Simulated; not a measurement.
## InGa$_{3}$N$_{4}$: moving N off its site

InGa$_{3}$N$_{4}$, P3m1, a = 3.306 Å, c = 10.825 Å (as given, not relaxed at this level: -5.5 GPa, forces to 0.12 eV/Å). The structure is a Materials Project entry; whether it is the stable form wasn't checked. The program: r2SCAN, PAW, 500 eV, Γ-centred 12×12×4 mesh on 8 atoms, Gaussian smearing 0.05 eV; no spin polarisation.

```yaml
crystal:
  lattice:
    - [3.30561, 0.00000, 0.00000]
    - [-1.65280, 2.86274, 0.00000]
    - [0.00000, 0.00000, 10.82516]
  atoms:
    - { symbol: In, position: [0.00000, 0.00000, 0.99853] }
    - { symbol: Ga, position: [0.66667, 0.33333, 0.25949] }
    - { symbol: Ga, position: [0.66667, 0.33333, 0.73801] }
    - { symbol: Ga, position: [0.00000, 0.00000, 0.49822] }
    - { symbol: N, position: [0.66667, 0.33333, 0.07996] }
    - { symbol: N, position: [0.66667, 0.33333, 0.55597] }
    - { symbol: N, position: [0.00000, 0.00000, 0.31644] }
    - { symbol: N, position: [0.00000, 0.00000, 0.79518] }
```

Atom 7 (N) moves by x along the unit vector (0.000, -0.598, -0.802), with its periodic images; all else is held. y is the free energy of the cell over the start, F the force along the path summed over the moved atoms.

```
  x (Å) y (meV) F (eV/Å)
-0.2000    322.5      3.37
-0.1333        ?         ?
-0.0667     32.6      1.03
 0.0000      0.0     -0.05
 0.0333     10.5     -0.58
 0.0667     38.7     -1.11
 0.1000     84.6     -1.65
 0.1333    148.5     -2.19
 0.1667    230.9     -2.75
 0.2000    331.8     -3.32
```

**Question.** Fit y = c1 x + c2 x² + c3 x³ to the energies of the other rows, give the force constant, and predict energy and force of the missing row.

**Answer.** Least squares on the rows shown. y = 36.105 x + 8168.2 x² − 349.59 x³. The force constant is 2 c2 = 16.3 eV/Å², for the cell as given, at -5.5 GPa (for all images moving together, not for a lone atom). The force −dy/dx at the missing row is 2.16 eV/Å (computed 2.16). At x = -0.1333 the fit asked for gives 141.2 meV. The run gave 138.6 meV, so the fit is 2.6 meV too high, a small miss on the scale of the series.

The nitrogen sits in a steep, nearly harmonic well. The coordinates place it in a tetrahedron of four Ga atoms, and the path shortens one Ga–N bond while stretching another, so the stiffness mainly reflects strong, polar-covalent bonds resisting a change of length. The higher energies at positive x don't mean a stiffer wall there: they come from the small force at the starting point, while the cubic term works the other way. The forces do climb faster towards negative x, where the nitrogen closes in on the Ga along the c axis, the shortest of its four bonds, which probably accounts for the steeper repulsion.

The forces also steepen towards both ends of the path, a sign of a positive quartic term that the cubic fit lacks. This explains why the fit lies too high at the missing row though its force is right, and it suggests that 16.3 eV/Å² slightly overstates the curvature at the origin. A single direction doesn't show how anisotropic the site is.

Run times: 10 of the runs behind this (r2SCAN single point; inputs of 8 atoms) took 26 to 72 s of wall time each (median 28 s), on 2 threads of AMD EPYC 9R45 (Zen 5) or Intel Xeon at 2.5 GHz (Skylake/Cascade Lake). Launch command: `dft run input.yaml --threads 2 --pin off --max-ram 5120MiB --backend cpu --events-out ev --progress --plain --runs-dir out`. The hosts were shared, and the program was a development build.
